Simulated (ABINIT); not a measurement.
# LaBi (Fm-3m) in ABINIT: further runs

The runs below take LaBi through band structure, with LDA, rPW86PBE.

Program: ABINIT 10.8.3 (patched build). These are calculated values, not measurements. Logs are shortened: lines on timing, memory, paths and dates and some standing lists are left out, and cuts for length are marked. The log counts tension as positive stress, the text compression.

## Step 1: The crystal as given

The structure is cubic, space group Fm-3m (No. 225). The conventional cell has a = 6.565 Å, b = 6.565 Å, c = 6.565 Å, α = 90.00°, β = 90.00°, γ = 90.00°. Bi (site symmetry m-3m) has 6 La at 3.28 Å as nearest neighbours. Around La (site symmetry m-3m) lie 6 Bi at 3.28 Å.

## Step 2: Band structure, LDA

The input, run.abi:

```
# Datasets: ground state, then fixed potential
ndtset 2

# Pseudopotentials
pp_dirpath "./"
pseudos "Bi.LDA_PW-JTH_sp.xml, La.LDA_PW-JTH.xml"

# Structure
acell 4.6421560185 4.6421560185 4.6421560185 Angstrom
rprim
     0.0000000000     0.7071067812     0.7071067812
     0.7071067812     0.0000000000     0.7071067812
     0.7071067812     0.7071067812     0.0000000000
ntypat 2
znucl 83 57
natom 2
typat 1 2
xred
     0.5000000000     0.5000000000     0.5000000000
     0.0000000000     0.0000000000     0.0000000000

# Plane-wave basis
ecut 680.284656 eV
pawecutdg 47.0

# Exchange and correlation
ixc 7

# Bands and occupations
occopt 3
tsmear 0.00183747

# SCF cycle
nstep 100

# Output
iomode 3
prtwf 0
prteig 0
prtebands 0
enunit 1
prtden1 1

# Dataset 1
kptopt1 1
ngkpt1 7 7 7
nshiftk1 1
shiftk1 0.0 0.0 0.0
nband1 15
tolvrs1 1.0e-9

# Dataset 2: bands along G-X-W-K-G-L-U-W-L-K
iscf2 -2
getden2 1
nband2 19
nbdbuf2 2
tolwfr2 1.0e-12
kptopt2 -9
ndivsm2 8
prteig2 1
prtvol2 -3
kptbounds2
     0.0000000000     0.0000000000     0.0000000000
     0.5000000000     0.0000000000     0.5000000000
     0.5000000000     0.2500000000     0.7500000000
     0.3750000000     0.3750000000     0.7500000000
     0.0000000000     0.0000000000     0.0000000000
     0.5000000000     0.5000000000     0.5000000000
     0.6250000000     0.2500000000     0.6250000000
     0.5000000000     0.2500000000     0.7500000000
     0.5000000000     0.5000000000     0.5000000000
     0.3750000000     0.3750000000     0.7500000000
```

Potentials or basis: JTH PAW LDA v2.0 sp.

The run is started by

```console
$ abinit run.abi > log 2>&1
```

run.abo:

```text
.Version 10.8.3 of ABINIT
 DATASET    1 : space group Fm -3 m (#225); Bravais cF (face-center cubic)
================================================================================
 Values of the parameters that define the memory need for DATASET  1.
     intxc =       0    ionmov =       0      iscf =      17    lmnmax =      32
     lnmax =       8     mgfft =      40  mpssoang =       4    mqgrid =    3001
     natom =       2  nloc_mem =       2    nspden =       1   nspinor =       1
    nsppol =       1      nsym =      48    n1xccc =       1    ntypat =       2
    occopt =       3   xclevel =       1
       mpw =        2863          nfft =       64000          nkpt =          20
 PAW method is used; the additional fine FFT grid is defined by:
   mgfftf=        60    nfftf =    216000
================================================================================
================================================================================

 DATASET    2 : space group Fm -3 m (#225); Bravais cF (face-center cubic)
================================================================================
 Values of the parameters that define the memory need for DATASET  2.
     intxc =       0    ionmov =       0      iscf =      -2    lmnmax =      32
     lnmax =       8     mgfft =      40  mpssoang =       4    mqgrid =    3001
     natom =       2  nloc_mem =       2    nspden =       1   nspinor =       1
    nsppol =       1      nsym =      48    n1xccc =       1    ntypat =       2
    occopt =       3   xclevel =       1
       mpw =        2869          nfft =       64000          nkpt =         139
 PAW method is used; the additional fine FFT grid is defined by:
   mgfftf=        60    nfftf =    216000
================================================================================
================================================================================

--------------------------------------------------------------------------------
------------- Echo of variables that govern the present computation ------------
--------------------------------------------------------------------------------
 -outvars: echo values of preprocessed input variables --------
            acell      8.7724035087E+00  8.7724035087E+00  8.7724035087E+00 Bohr
              amu      2.08980370E+02  1.38905500E+02
             ecut      2.50000000E+01 Hartree
           enunit           1
           getden1          0
           getden2          1
             iscf1         17
             iscf2         -2
              ixc           7
           jdtset        1    2
           kptopt1          1
           kptopt2         -9
         kptrlatt        7    0    0      0    7    0      0    0    7
          kptrlen1     6.14068246E+01
          kptrlen2     3.00000000E+01
            natom           2
            nband1         15
            nband2         19
           nbdbuf1          0
           nbdbuf2          2
[... 1428 lines left out ...]
 Integrated electronic density in atomic spheres:
 ------------------------------------------------
 Atom  Sphere_radius  Integrated_density
    1        2.90574          3.88158334
    2        2.51647          7.87815123

================================================================================

 ----iterations are completed or convergence reached----

 Mean square residual over all n,k,spin=   57.282E-14; max=  99.944E-14
 reduced coordinates (array xred) for    2 atoms
       0.500000000000      0.500000000000      0.500000000000
       0.000000000000      0.000000000000      0.000000000000

 cartesian coordinates (angstrom) at end:
    1      3.28250000006974     3.28250000006974     3.28250000006974
    2      0.00000000000000     0.00000000000000     0.00000000000000
 length scales=  8.772403508699  8.772403508699  8.772403508699 bohr
              =  4.642156018500  4.642156018500  4.642156018500 angstroms
 Eigenvalues (   eV  ) for nkpt= 139  k points:
 kpt#   1, nband= 19, wtk=  1.00000, kpt=  0.0000  0.0000  0.0000 (reduced coord)
 -34.50343  -18.06867  -18.06867  -18.06867  -12.27742   -1.50870   -1.50870   -1.50870
  -0.60043   -0.60043   -0.60043   -0.01374    0.19974    0.19974    0.33297    0.33297
   0.33297    0.91690    1.21521
 kpt#   2, nband= 19, wtk=  1.00000, kpt=  0.0217  0.0000  0.0217 (reduced coord)
 -34.50332  -18.07047  -18.06910  -18.06910  -12.27134   -1.58413   -1.52524   -1.52524
  -0.61541   -0.57975   -0.57975   -0.00622    0.19804    0.20662    0.33406    0.33406
   0.33761    0.88718    1.22462
 kpt#   3, nband= 19, wtk=  1.00000, kpt=  0.0435  0.0000  0.0435 (reduced coord)
 -34.50301  -18.07576  -18.07036  -18.07036  -12.25341   -1.78256   -1.56992   -1.56992
  -0.65766   -0.52315   -0.52315    0.01401    0.19358    0.21955    0.33740    0.33740
   0.35092    0.86107    1.24016
 kpt#   4, nband= 19, wtk=  1.00000, kpt=  0.0652  0.0000  0.0652 (reduced coord)
 -34.50250  -18.08431  -18.07243  -18.07243  -12.22448   -2.05094   -1.63225   -1.63225
  -0.72123   -0.44269   -0.44269    0.04189    0.18765    0.22875    0.34314    0.34314
   0.37147    0.86443    1.27223
 kpt#   5, nband= 19, wtk=  1.00000, kpt=  0.0870  0.0000  0.0870 (reduced coord)
[... 525 lines left out ...]
  -0.52191    0.09350    0.09443    0.21038    0.24181    0.29401    0.34246    0.76553
   1.50984    1.88832    2.65157
 kpt# 137, nband= 19, wtk=  1.00000, kpt=  0.3929  0.3929  0.7143 (reduced coord)
 -34.48181  -18.28806  -18.22670  -18.12293  -11.56526   -3.92880   -3.28672   -2.88684
  -0.62298    0.09769    0.10872    0.20802    0.23959    0.29343    0.34825    0.73091
   1.55140    1.98887    2.51237
 kpt# 138, nband= 19, wtk=  1.00000, kpt=  0.3839  0.3839  0.7321 (reduced coord)
 -34.48150  -18.27021  -18.24166  -18.12719  -11.59644   -3.79283   -3.29639   -2.82073
  -0.72556    0.10269    0.12070    0.20731    0.23747    0.29302    0.35529    0.70403
   1.59792    2.09114    2.39910
 kpt# 139, nband= 19, wtk=  1.00000, kpt=  0.3750  0.3750  0.7500 (reduced coord)
 -34.48131  -18.25753  -18.25040  -18.13103  -11.62398   -3.67026   -3.30642   -2.75479
  -0.82628    0.10823    0.13036    0.20802    0.23533    0.29273    0.36358    0.68421
   1.64781    2.13955    2.37112

== END DATASET(S) ==============================================================
================================================================================

 -outvars: echo values of variables after computation  --------
            acell      8.7724035087E+00  8.7724035087E+00  8.7724035087E+00 Bohr
           etotal1    -3.8046046914E+01
            fcart1    -0.0000000000E+00 -0.0000000000E+00 -0.0000000000E+00
                      -0.0000000000E+00 -0.0000000000E+00 -0.0000000000E+00
            rprim      0.0000000000E+00  7.0710678120E-01  7.0710678120E-01
                       7.0710678120E-01  0.0000000000E+00  7.0710678120E-01
                       7.0710678120E-01  7.0710678120E-01  0.0000000000E+00
           strten1     4.6718927343E-05  4.6718927343E-05  4.6718927343E-05
                       0.0000000000E+00  0.0000000000E+00  0.0000000000E+00
           xangst      3.2825000001E+00  3.2825000001E+00  3.2825000001E+00
                       0.0000000000E+00  0.0000000000E+00  0.0000000000E+00
             xred      5.0000000000E-01  5.0000000000E-01  5.0000000000E-01
                       0.0000000000E+00  0.0000000000E+00  0.0000000000E+00
 Calculation completed.
```

Run time: 3.2 min. Hardware: 1 thread of Arm Neoverse V2, shared host; peak memory 0.26 GiB.

What came out:

```
Free energy                                           : -1035.2857 eV
Pressure                                              : -1.4 GPa
Band gap on the k mesh                                : none (metal or under the smearing width)
Valence electrons inside the program's atomic spheres : Bi 3.88; La 7.88
```

Levels at the corners of the path, in eV from the Fermi level:
| point | band 5 | band 6 | band 7 | band 8 | band 9 | band 10 | band 11 | band 12 |
| --- | --- | --- | --- | --- | --- | --- | --- | --- |
| Γ | -10.46 | 0.31 | 0.31 | 0.31 | 1.22 | 1.22 | 1.22 | 1.81 |
| X | -10.04 | -1.51 | -0.27 | -0.20 | -0.20 | 1.97 | 2.00 | 2.04 |
| W | -9.79 | -1.72 | -1.38 | -1.38 | 1.64 | 1.64 | 2.01 | 2.01 |
| K | -9.80 | -1.85 | -1.49 | -0.93 | 0.99 | 1.93 | 1.95 | 2.03 |
| Γ | -10.46 | 0.31 | 0.31 | 0.31 | 1.22 | 1.22 | 1.22 | 1.81 |
| L | -9.40 | -3.25 | -1.57 | -1.57 | 1.70 | 1.91 | 1.91 | 2.08 |
| U | -9.80 | -1.85 | -1.49 | -0.93 | 0.99 | 1.93 | 1.95 | 2.03 |
| W | -9.79 | -1.72 | -1.38 | -1.38 | 1.64 | 1.64 | 2.01 | 2.01 |
| L | -9.40 | -3.25 | -1.57 | -1.57 | 1.70 | 1.91 | 1.91 | 2.08 |
| K | -9.80 | -1.85 | -1.49 | -0.93 | 0.99 | 1.93 | 1.95 | 2.03 |

Caveat: spin-orbit coupling is left out, which moves the levels of the heavy elements; this set keeps more shells in the core, which shifts pressures and gaps.

## Step 3: Band structure, rPW86PBE

Changes to run.abi since step 2:

```diff
@@ -5,6 +5,6 @@
 pp_dirpath "./"
-pseudos "Bi.LDA_PW-JTH_sp.xml, La.LDA_PW-JTH.xml"
+pseudos "Bi.GGA_PBE-JTH.xml, La.GGA_PBE-JTH.xml"
 
 # Structure
-acell 4.6421560185 4.6421560185 4.6421560185 Angstrom
+acell 8.7724035027 8.7724035027 8.7724035027
 rprim
@@ -22,3 +22,3 @@
 # Plane-wave basis
-ecut 680.284656 eV
+ecut 25.0
 pawecutdg 47.0
@@ -26,3 +26,3 @@
 # Exchange and correlation
-ixc 7
+ixc -144130
 
@@ -30,3 +30,3 @@
 occopt 3
-tsmear 0.00183747
+tsmear 0.05 eV
 
@@ -42,2 +42,5 @@
 prtden1 1
+prtvha1 1
+prtvclmb1 1
+prtpot1 1
 
@@ -48,3 +51,3 @@
 shiftk1 0.0 0.0 0.0
-nband1 15
+nband1 20
 tolvrs1 1.0e-9
@@ -54,3 +57,3 @@
 getden2 1
-nband2 19
+nband2 24
 nbdbuf2 2
```

Potentials or basis: JTH PAW PBE v2.0.

The run is started by

```console
$ abinit run.abi > log 2>&1
```

run.abo:

```text
.Version 10.8.3 of ABINIT
 DATASET    1 : space group Fm -3 m (#225); Bravais cF (face-center cubic)
================================================================================
 Values of the parameters that define the memory need for DATASET  1.
     intxc =       0    ionmov =       0      iscf =      17    lmnmax =      32
     lnmax =       8     mgfft =      40  mpssoang =       4    mqgrid =    3001
     natom =       2  nloc_mem =       2    nspden =       1   nspinor =       1
    nsppol =       1      nsym =      48    n1xccc =       1    ntypat =       2
    occopt =       3   xclevel =       2
       mpw =        2863          nfft =       64000          nkpt =          20
 PAW method is used; the additional fine FFT grid is defined by:
   mgfftf=        60    nfftf =    216000
================================================================================
================================================================================

 DATASET    2 : space group Fm -3 m (#225); Bravais cF (face-center cubic)
================================================================================
 Values of the parameters that define the memory need for DATASET  2.
     intxc =       0    ionmov =       0      iscf =      -2    lmnmax =      32
[... 1504 lines left out ...]
   7.10061    7.23923    7.28708    7.41240    7.41240    7.43609    7.99821    8.31789
 kpt#   5, nband= 24, wtk=  1.00000, kpt=  0.0870  0.0000  0.0870 (reduced coord)
[... 525 lines left out ...]
 -11.17205   -4.50286    2.97091    3.73822    4.02189    6.53400    7.14388    7.14805
   7.26721    7.30377    7.36704    7.41036    7.79736    8.43774    8.84843    9.60685
 kpt# 137, nband= 24, wtk=  1.00000, kpt=  0.3929  0.3929  0.7143 (reduced coord)
 -27.49890  -16.38183  -16.36850  -16.32223  -16.31562  -16.31348  -11.36201  -11.29834
 -11.17923   -4.53705    3.11192    3.73590    4.08921    6.43521    7.15086    7.15693
   7.26345    7.30045    7.36671    7.41574    7.77243    8.48350    8.94686    9.47555
 kpt# 138, nband= 24, wtk=  1.00000, kpt=  0.3839  0.3839  0.7321 (reduced coord)
 -27.49876  -16.38049  -16.36694  -16.32266  -16.31515  -16.31323  -11.34499  -11.31509
 -11.18615   -4.56806    3.24765    3.72764    4.15705    6.33545    7.15514    7.16816
   7.26180    7.29735    7.36654    7.42235    7.75306    8.53228    9.04116    9.37360
 kpt# 139, nband= 24, wtk=  1.00000, kpt=  0.3750  0.3750  0.7500 (reduced coord)
 -27.49870  -16.37911  -16.36589  -16.32310  -16.31470  -16.31298  -11.33601  -11.32198
 -11.19265   -4.59544    3.37057    3.71784    4.22472    6.23766    7.16058    7.17732
   7.26210    7.29433    7.36642    7.43018    7.73883    8.58245    9.08027    9.35439

== END DATASET(S) ==============================================================
================================================================================

 -outvars: echo values of variables after computation  --------
            acell      8.7724035027E+00  8.7724035027E+00  8.7724035027E+00 Bohr
           etotal1    -1.0420051352E+02
            fcart1    -0.0000000000E+00 -0.0000000000E+00 -0.0000000000E+00
                      -0.0000000000E+00 -0.0000000000E+00 -0.0000000000E+00
            rprim      0.0000000000E+00  7.0710678120E-01  7.0710678120E-01
                       7.0710678120E-01  0.0000000000E+00  7.0710678120E-01
                       7.0710678120E-01  7.0710678120E-01  0.0000000000E+00
           strten1    -1.6937425199E-04 -1.6937425199E-04 -1.6937425199E-04
                       0.0000000000E+00  0.0000000000E+00  0.0000000000E+00
           xangst      3.2824999978E+00  3.2824999978E+00  3.2824999978E+00
                       0.0000000000E+00  0.0000000000E+00  0.0000000000E+00
             xred      5.0000000000E-01  5.0000000000E-01  5.0000000000E-01
                       0.0000000000E+00  0.0000000000E+00  0.0000000000E+00
 Calculation completed.
```

It took 6.6 min on 1 thread of Arm Neoverse V2, shared host; peak memory 0.32 GiB.

Results:

```yaml
Free_energy: -2835.4404 eV
Pressure: 5.0 GPa
Band_gap_on_the_k_mesh: none (metal or under the smearing width)
Valence_electrons_inside_the_program's_atomic_spheres: Bi 12.35; La 7.88
```

Levels at the corners of the path, in eV from the Fermi level:
```
point  band 10  band 11  band 12  band 13  band 14  band 15  band 16  band 17
    Γ   -10.43     0.29     0.29     0.29     1.27     1.27     1.27     1.85
    X   -10.02    -1.50    -0.22    -0.22    -0.15     2.00     2.03     2.08
    W    -9.78    -1.74    -1.37    -1.37     1.67     1.67     2.05     2.05
    K    -9.79    -1.83    -1.48    -0.97     1.04     1.96     1.98     2.07
    Γ   -10.43     0.29     0.29     0.29     1.27     1.27     1.27     1.85
    L    -9.39    -3.22    -1.62    -1.62     1.78     1.97     1.97     2.14
    U    -9.79    -1.83    -1.48    -0.97     1.04     1.96     1.98     2.07
    W    -9.78    -1.74    -1.37    -1.37     1.67     1.67     2.05     2.05
    L    -9.39    -3.22    -1.62    -1.62     1.78     1.97     1.97     2.14
    K    -9.79    -1.83    -1.48    -0.97     1.04     1.96     1.98     2.07
```

Caveat: the PAW data sets were made with another functional, which shifts forces and pressure a little; spin-orbit coupling is left out, which moves the levels of the heavy elements.
